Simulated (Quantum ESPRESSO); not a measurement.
MoPt: equation of state with PBEsol

Crystal: MoPt.

```
Pt Mo
1.0
     2.82147    0.00000    0.00000
    -1.41074    2.44347    0.00000
     0.00000    0.00000    4.52709
Pt Mo
1 1
Cartesian
  0.0000 1.6290 2.2635
  1.4107 0.8145 0.0000
```

The cell comes from a database or a generator and needn't be the stable form of this composition.

```
Program             : Quantum ESPRESSO 7.5
Task                : equation of state
Functional          : PBEsol
Potentials or basis : GBRV 1.5 PBEsol
Cutoff              : 612 eV
Density cutoff      : 4898 eV
k mesh              : 11 × 11 × 6
Occupations         : fermi-dirac, width 0.05 eV
Spin                : no spin polarisation
Mixing beta         : 0.5
Most SCF iterations : 120
SCF threshold       : 4e-10 Ry
```

```json
{
 "Equilibrium volume": "14.96 Å³/atom",
 "Bulk modulus at fixed shape and positions": "296 GPa",
 "Pressure derivative of the bulk modulus": "4.8"
}
```

Energy against volume, from the lowest point:
```tsv
volume (Å³/atom)	energy (meV/atom)
14.669	5.30
14.981	0.00
15.293	6.60
15.605	23.79
15.917	50.37
16.230	85.19
16.542	127.35
```

All runs of the series together: 49 s on 2 threads of AMD EPYC 9R45 96-Core Processor (Zen 5), on a shared host.

Caveat: the cell was scaled at fixed shape and fractional positions, which overstates the stiffness of a crystal with free parameters, most of all of layers and chains. The run has no spin-orbit coupling, so splittings on Pt are missing.
